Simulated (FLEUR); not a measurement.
# TiPd3 (Pm-3m) in FLEUR: notebook, part 2 of 2

FLEUR MaX-R8.1 (later development tree). The steps go on from the part before.

### 3 Equation of state, r2SCAN, 13.10 Å³/atom (volume scaled by 0.94)

Changes to inp.xml since step 2:

```diff
@@ -6,3 +6,3 @@
    <calculationSetup>
-      <cutoffs Kmax="4.15" Gmax="12.9" GmaxXC="12.9" numbands="0"/>
+      <cutoffs Kmax="4.28" Gmax="13.3" GmaxXC="13.3" numbands="0"/>
       <scfLoop itmax="80" minDistance="0.0001" maxIterBroyd="30" imix="Anderson" alpha="0.05" precondParam="0.0" spinf="2.0" sdNocoIR="T"/>
@@ -27,3 +27,3 @@
       <xi:include xmlns:xi="http://www.w3.org/2001/XInclude" href="sym.xml"> </xi:include>
-      <bulkLattice scale="1.0">
+      <bulkLattice scale="0.9795861087">
          <bravaisMatrix>
@@ -37,3 +37,3 @@
       <species name="Palladium (Pd)" element="Pd" atomicNumber="46">
-         <mtSphere radius="2.36" gridPoints="781" logIncrement="0.016"/>
+         <mtSphere radius="2.29" gridPoints="781" logIncrement="0.016"/>
          <atomicCutoffs lmax="9" lnonsphr="9"/>
@@ -54,3 +54,3 @@
       <species name="Titanium (Ti)" element="Ti" atomicNumber="22">
-         <mtSphere radius="2.36" gridPoints="781" logIncrement="0.015"/>
+         <mtSphere radius="2.29" gridPoints="781" logIncrement="0.015"/>
          <atomicCutoffs lmax="9" lnonsphr="9"/>
```

Potentials or basis: all-electron, FLAPW.

Launch:

```
$ inpgen -f crystal.txt -profile fastHighL
$ # inp.xml edited to the form shown
$ fleur_MPI
```

The program printed:

```text
Welcome to FLEUR        (www.flapw.de)
      MaX-Release 8.1          (www.max-centre.eu)
 func_ids         498         497         498         497
 MetaGGA potential functional detected - V_tau will be computed
 Auxiliary Potential for radial basis: exchange=         117  correlation=         130
The functional 'Re-regularized SCAN exchange by Furness et al' is an exchange functional, it belongs to the 'MGGA' family and is defined in the reference(s):
[1] J. W. Furness, A. D. Kaplan, J. Ning, J. P. Perdew, and J. Sun.,  J. Phys. Chem. Lett. 11, 8208-8215 (2020)
[2] J. W. Furness, A. D. Kaplan, J. Ning, J. P. Perdew, and J. Sun.,  J. Phys. Chem. Lett. 11, 9248-9248 (2020)
The functional 'Re-regularized SCAN correlation by Furness et al' is a correlation functional, it belongs to the 'MGGA' family and is defined in the reference(s):
[1] J. W. Furness, A. D. Kaplan, J. Ning, J. P. Perdew, and J. Sun.,  J. Phys. Chem. Lett. 11, 8208-8215 (2020)
[2] J. W. Furness, A. D. Kaplan, J. Ning, J. P. Perdew, and J. Sun.,  J. Phys. Chem. Lett. 11, 9248-9248 (2020)
 Using same functional for VXC and EXC

 ========== k-point set info ==========
 Selected k-point list: default-1
 k-point list type: mesh
 7 x 7 x 7
 Number of k points: 20

 ------------Calculation Setup---------------------------
 Number of MPI-tasks      :            1
 Number of PE/node        :            1
 Number of OMP-threads    :            1
 Most efficient MPI parallelization for:
           1           2           4           5          10          20
 Additional eigenvalue parallelization possible
 Number of basis functions:          614
 Approximate size of matrices (H+S) per k-point:         0.006 GB
 --------------------------------------------------------
The functional 'Hammer, Hansen, and Norskov' is an exchange functional, it belongs to the 'GGA' family and is defined in the reference(s):
[1] B. Hammer, L. B. Hansen, and J. K. Nørskov.,  Phys. Rev. B 59, 7413 (1999)
The functional 'Perdew, Burke & Ernzerhof' is a correlation functional, it belongs to the 'GGA' family and is defined in the reference(s):
[1] J. P. Perdew, K. Burke, and M. Ernzerhof.,  Phys. Rev. Lett. 77, 3865 (1996)
[2] J. P. Perdew, K. Burke, and M. Ernzerhof.,  Phys. Rev. Lett. 78, 1396 (1997)
 Using same functional for VXC and EXC
 Using auxiliary GGA potential for the first iteration of MetaGGA calculation.
 Reset of history
 Reset of history
 Iteration:     1   Distance:      34.81882475 me/bohr^3
The functional 'Hammer, Hansen, and Norskov' is an exchange functional, it belongs to the 'GGA' family and is defined in the reference(s):
[1] B. Hammer, L. B. Hansen, and J. K. Nørskov.,  Phys. Rev. B 59, 7413 (1999)
The functional 'Perdew, Burke & Ernzerhof' is a correlation functional, it belongs to the 'GGA' family and is defined in the reference(s):
[1] J. P. Perdew, K. Burke, and M. Ernzerhof.,  Phys. Rev. Lett. 77, 3865 (1996)
[2] J. P. Perdew, K. Burke, and M. Ernzerhof.,  Phys. Rev. Lett. 78, 1396 (1997)
 Using same functional for VXC and EXC
 Iteration:     2   Distance:      31.27460231 me/bohr^3
The functional 'Hammer, Hansen, and Norskov' is an exchange functional, it belongs to the 'GGA' family and is defined in the reference(s):
[1] B. Hammer, L. B. Hansen, and J. K. Nørskov.,  Phys. Rev. B 59, 7413 (1999)
The functional 'Perdew, Burke & Ernzerhof' is a correlation functional, it belongs to the 'GGA' family and is defined in the reference(s):
[1] J. P. Perdew, K. Burke, and M. Ernzerhof.,  Phys. Rev. Lett. 77, 3865 (1996)
[2] J. P. Perdew, K. Burke, and M. Ernzerhof.,  Phys. Rev. Lett. 78, 1396 (1997)
 Using same functional for VXC and EXC
 Iteration:     3   Distance:      29.55027649 me/bohr^3
The functional 'Hammer, Hansen, and Norskov' is an exchange functional, it belongs to the 'GGA' family and is defined in the reference(s):
[1] B. Hammer, L. B. Hansen, and J. K. Nørskov.,  Phys. Rev. B 59, 7413 (1999)
The functional 'Perdew, Burke & Ernzerhof' is a correlation functional, it belongs to the 'GGA' family and is defined in the reference(s):
[1] J. P. Perdew, K. Burke, and M. Ernzerhof.,  Phys. Rev. Lett. 77, 3865 (1996)
[2] J. P. Perdew, K. Burke, and M. Ernzerhof.,  Phys. Rev. Lett. 78, 1396 (1997)
 Using same functional for VXC and EXC
 Iteration:     4   Distance:      10.62864950 me/bohr^3
The functional 'Hammer, Hansen, and Norskov' is an exchange functional, it belongs to the 'GGA' family and is defined in the reference(s):
[1] B. Hammer, L. B. Hansen, and J. K. Nørskov.,  Phys. Rev. B 59, 7413 (1999)
The functional 'Perdew, Burke & Ernzerhof' is a correlation functional, it belongs to the 'GGA' family and is defined in the reference(s):
[1] J. P. Perdew, K. Burke, and M. Ernzerhof.,  Phys. Rev. Lett. 77, 3865 (1996)
[2] J. P. Perdew, K. Burke, and M. Ernzerhof.,  Phys. Rev. Lett. 78, 1396 (1997)
 Using same functional for VXC and EXC
 Iteration:     5   Distance:       7.95606324 me/bohr^3
The functional 'Hammer, Hansen, and Norskov' is an exchange functional, it belongs to the 'GGA' family and is defined in the reference(s):
[1] B. Hammer, L. B. Hansen, and J. K. Nørskov.,  Phys. Rev. B 59, 7413 (1999)
The functional 'Perdew, Burke & Ernzerhof' is a correlation functional, it belongs to the 'GGA' family and is defined in the reference(s):
[1] J. P. Perdew, K. Burke, and M. Ernzerhof.,  Phys. Rev. Lett. 77, 3865 (1996)
[2] J. P. Perdew, K. Burke, and M. Ernzerhof.,  Phys. Rev. Lett. 78, 1396 (1997)
 Using same functional for VXC and EXC
 Iteration:     6   Distance:       6.38566080 me/bohr^3
The functional 'Hammer, Hansen, and Norskov' is an exchange functional, it belongs to the 'GGA' family and is defined in the reference(s):
[1] B. Hammer, L. B. Hansen, and J. K. Nørskov.,  Phys. Rev. B 59, 7413 (1999)
The functional 'Perdew, Burke & Ernzerhof' is a correlation functional, it belongs to the 'GGA' family and is defined in the reference(s):
[1] J. P. Perdew, K. Burke, and M. Ernzerhof.,  Phys. Rev. Lett. 77, 3865 (1996)
[2] J. P. Perdew, K. Burke, and M. Ernzerhof.,  Phys. Rev. Lett. 78, 1396 (1997)
 Using same functional for VXC and EXC
 Iteration:     7   Distance:       1.42947238 me/bohr^3
The functional 'Hammer, Hansen, and Norskov' is an exchange functional, it belongs to the 'GGA' family and is defined in the reference(s):
[1] B. Hammer, L. B. Hansen, and J. K. Nørskov.,  Phys. Rev. B 59, 7413 (1999)
The functional 'Perdew, Burke & Ernzerhof' is a correlation functional, it belongs to the 'GGA' family and is defined in the reference(s):
[1] J. P. Perdew, K. Burke, and M. Ernzerhof.,  Phys. Rev. Lett. 77, 3865 (1996)
[2] J. P. Perdew, K. Burke, and M. Ernzerhof.,  Phys. Rev. Lett. 78, 1396 (1997)
 Using same functional for VXC and EXC
 Iteration:     8   Distance:       0.99839610 me/bohr^3
The functional 'Hammer, Hansen, and Norskov' is an exchange functional, it belongs to the 'GGA' family and is defined in the reference(s):
[1] B. Hammer, L. B. Hansen, and J. K. Nørskov.,  Phys. Rev. B 59, 7413 (1999)
The functional 'Perdew, Burke & Ernzerhof' is a correlation functional, it belongs to the 'GGA' family and is defined in the reference(s):
[1] J. P. Perdew, K. Burke, and M. Ernzerhof.,  Phys. Rev. Lett. 77, 3865 (1996)
[2] J. P. Perdew, K. Burke, and M. Ernzerhof.,  Phys. Rev. Lett. 78, 1396 (1997)
 Using same functional for VXC and EXC
 Iteration:     9   Distance:       0.36271731 me/bohr^3
[... 8 lines left out ...]
[1] B. Hammer, L. B. Hansen, and J. K. Nørskov.,  Phys. Rev. B 59, 7413 (1999)
The functional 'Perdew, Burke & Ernzerhof' is a correlation functional, it belongs to the 'GGA' family and is defined in the reference(s):
[1] J. P. Perdew, K. Burke, and M. Ernzerhof.,  Phys. Rev. Lett. 77, 3865 (1996)
[2] J. P. Perdew, K. Burke, and M. Ernzerhof.,  Phys. Rev. Lett. 78, 1396 (1997)
 Using same functional for VXC and EXC
 Iteration:    11   Distance:       0.06087303 me/bohr^3
The functional 'Hammer, Hansen, and Norskov' is an exchange functional, it belongs to the 'GGA' family and is defined in the reference(s):
[1] B. Hammer, L. B. Hansen, and J. K. Nørskov.,  Phys. Rev. B 59, 7413 (1999)
The functional 'Perdew, Burke & Ernzerhof' is a correlation functional, it belongs to the 'GGA' family and is defined in the reference(s):
[1] J. P. Perdew, K. Burke, and M. Ernzerhof.,  Phys. Rev. Lett. 77, 3865 (1996)
[2] J. P. Perdew, K. Burke, and M. Ernzerhof.,  Phys. Rev. Lett. 78, 1396 (1997)
 Using same functional for VXC and EXC
 Iteration:    12   Distance:       0.04731774 me/bohr^3
The functional 'Hammer, Hansen, and Norskov' is an exchange functional, it belongs to the 'GGA' family and is defined in the reference(s):
[1] B. Hammer, L. B. Hansen, and J. K. Nørskov.,  Phys. Rev. B 59, 7413 (1999)
The functional 'Perdew, Burke & Ernzerhof' is a correlation functional, it belongs to the 'GGA' family and is defined in the reference(s):
[1] J. P. Perdew, K. Burke, and M. Ernzerhof.,  Phys. Rev. Lett. 77, 3865 (1996)
[2] J. P. Perdew, K. Burke, and M. Ernzerhof.,  Phys. Rev. Lett. 78, 1396 (1997)
 Using same functional for VXC and EXC
 Iteration:    13   Distance:       0.00346586 me/bohr^3
The functional 'Hammer, Hansen, and Norskov' is an exchange functional, it belongs to the 'GGA' family and is defined in the reference(s):
[1] B. Hammer, L. B. Hansen, and J. K. Nørskov.,  Phys. Rev. B 59, 7413 (1999)
The functional 'Perdew, Burke & Ernzerhof' is a correlation functional, it belongs to the 'GGA' family and is defined in the reference(s):
[1] J. P. Perdew, K. Burke, and M. Ernzerhof.,  Phys. Rev. Lett. 77, 3865 (1996)
[2] J. P. Perdew, K. Burke, and M. Ernzerhof.,  Phys. Rev. Lett. 78, 1396 (1997)
 Using same functional for VXC and EXC
 Iteration:    14   Distance:       0.00453096 me/bohr^3
The functional 'Hammer, Hansen, and Norskov' is an exchange functional, it belongs to the 'GGA' family and is defined in the reference(s):
[1] B. Hammer, L. B. Hansen, and J. K. Nørskov.,  Phys. Rev. B 59, 7413 (1999)
The functional 'Perdew, Burke & Ernzerhof' is a correlation functional, it belongs to the 'GGA' family and is defined in the reference(s):
[1] J. P. Perdew, K. Burke, and M. Ernzerhof.,  Phys. Rev. Lett. 77, 3865 (1996)
[2] J. P. Perdew, K. Burke, and M. Ernzerhof.,  Phys. Rev. Lett. 78, 1396 (1997)
 Using same functional for VXC and EXC
 Iteration:    15   Distance:       0.00079729 me/bohr^3
The functional 'Hammer, Hansen, and Norskov' is an exchange functional, it belongs to the 'GGA' family and is defined in the reference(s):
[1] B. Hammer, L. B. Hansen, and J. K. Nørskov.,  Phys. Rev. B 59, 7413 (1999)
The functional 'Perdew, Burke & Ernzerhof' is a correlation functional, it belongs to the 'GGA' family and is defined in the reference(s):
[1] J. P. Perdew, K. Burke, and M. Ernzerhof.,  Phys. Rev. Lett. 77, 3865 (1996)
[2] J. P. Perdew, K. Burke, and M. Ernzerhof.,  Phys. Rev. Lett. 78, 1396 (1997)
 Using same functional for VXC and EXC
 Iteration:    16   Distance:       0.00007097 me/bohr^3

 ********************************************************************
 Run finished successfully
 Stop message:
   all done
 ********************************************************************
```

Wall time 1.8 min (1 thread of Arm Neoverse N1, shared host); peak memory 0.09 GiB.

Results:

```yaml
Free_energy: -435262.0854 eV
Band_gap_on_the_k_mesh: none (metal or under the smearing width)
Valence_electrons_inside_the_program's_atomic_spheres: Pd 16.49; Ti 10.17 (radii Pd 2.29, Ti 2.29 bohr)
```

Caveat: the meta-GGA is that of a development version, with a GGA for the radial functions and cores and without core tails.

### 4 Equation of state, r2SCAN, 13.38 Å³/atom (volume scaled by 0.96)

Changes to inp.xml since step 3:

```diff
@@ -27,3 +27,3 @@
       <xi:include xmlns:xi="http://www.w3.org/2001/XInclude" href="sym.xml"> </xi:include>
-      <bulkLattice scale="0.9795861087">
+      <bulkLattice scale="0.9864848297">
          <bravaisMatrix>
```

Launch:

```
$ inpgen -f crystal.txt -profile fastHighL
$ # inp.xml edited to the form shown
$ fleur_MPI
```

Run time: 2.1 min. Hardware: 1 thread of Arm Neoverse N1, shared host; peak memory 0.09 GiB.

Results (log left out):

| Item | Value |
| --- | --- |
| Free energy | -435262.2806 eV |
| Band gap on the k mesh | none (metal or under the smearing width) |
| Valence electrons inside the program's atomic spheres | Pd 16.46; Ti 10.13 (radii Pd 2.29, Ti 2.29 bohr) |

Caveat: the meta-GGA is that of a development version, with a GGA for the radial functions and cores and without core tails.

### 5 Equation of state, r2SCAN, 13.94 Å³/atom

Changes to inp.xml since step 4:

```diff
@@ -27,3 +27,3 @@
       <xi:include xmlns:xi="http://www.w3.org/2001/XInclude" href="sym.xml"> </xi:include>
-      <bulkLattice scale="0.9864848297">
+      <bulkLattice scale="1.0000000000">
          <bravaisMatrix>
```

Launch:

```
$ inpgen -f crystal.txt -profile fastHighL
$ # inp.xml edited to the form shown
$ fleur_MPI
```

It took 2.6 min on 1 thread of Arm Neoverse N1, shared host; peak memory 0.09 GiB.

Results (log left out):

| Quantity | Value |
| --- | --- |
| Free energy | -435262.5414 eV |
| Band gap on the k mesh | none (metal or under the smearing width) |
| Valence electrons inside the program's atomic spheres | Pd 16.41; Ti 10.07 (radii Pd 2.29, Ti 2.29 bohr) |

Caveat: the meta-GGA is that of a development version, with a GGA for the radial functions and cores and without core tails.

### 6 Equation of state, r2SCAN, 14.49 Å³/atom (volume scaled by 1.04)

Changes to inp.xml since step 5:

```diff
@@ -27,3 +27,3 @@
       <xi:include xmlns:xi="http://www.w3.org/2001/XInclude" href="sym.xml"> </xi:include>
-      <bulkLattice scale="1.0000000000">
+      <bulkLattice scale="1.0131594038">
          <bravaisMatrix>
```

Potentials or basis: all-electron, FLAPW.

Launch:

```
$ inpgen -f crystal.txt -profile fastHighL
$ # inp.xml edited to the form shown
$ fleur_MPI
```

Wall time 2.7 min (1 thread of Arm Neoverse N1, shared host); peak memory 0.09 GiB.

It converged, with:

```yaml
Free_energy: -435262.6557 eV
Band_gap_on_the_k_mesh: none (metal or under the smearing width)
Valence_electrons_inside_the_program's_atomic_spheres: Pd 16.36; Ti 10.01 (radii Pd 2.29, Ti 2.29 bohr)
```

Caveat: the meta-GGA is that of a development version, with a GGA for the radial functions and cores and without core tails.

### 7 Equation of state, r2SCAN, 14.77 Å³/atom (volume scaled by 1.06)

Changes to inp.xml since step 6:

```diff
@@ -27,3 +27,3 @@
       <xi:include xmlns:xi="http://www.w3.org/2001/XInclude" href="sym.xml"> </xi:include>
-      <bulkLattice scale="1.0131594038">
+      <bulkLattice scale="1.0196128224">
          <bravaisMatrix>
```

Launch:

```
$ inpgen -f crystal.txt -profile fastHighL
$ # inp.xml edited to the form shown
$ fleur_MPI
```

Run time: 2.8 min. Hardware: 1 thread of Arm Neoverse N1, shared host; peak memory 0.09 GiB.

The run converged. Its results:

```yaml
Free_energy: -435262.6676 eV
Band_gap_on_the_k_mesh: none (metal or under the smearing width)
Valence_electrons_inside_the_program's_atomic_spheres: Pd 16.34; Ti 9.99 (radii Pd 2.29, Ti 2.29 bohr)
```

Caveat: the meta-GGA is that of a development version, with a GGA for the radial functions and cores and without core tails.

### 8 Equation of state, r2SCAN

Potentials or basis: all-electron, FLAPW.

No new run: the results of the series are fitted here.

Results:

```
Equilibrium volume : 14.75 Å³/atom (rough: see the caveat)
Bulk modulus       : 203 GPa (rough)
```

Energy against volume, from the lowest point:
```
volume (Å³/atom)  energy (meV/atom)
          13.100             145.56
          13.378              96.75
          13.936              31.55
          14.493               2.98
          14.772               0.00
```

Caveat: the minimum lies near or beyond the end of the volumes run; the meta-GGA is that of a development version, with a GGA for the radial functions and cores and without core tails.
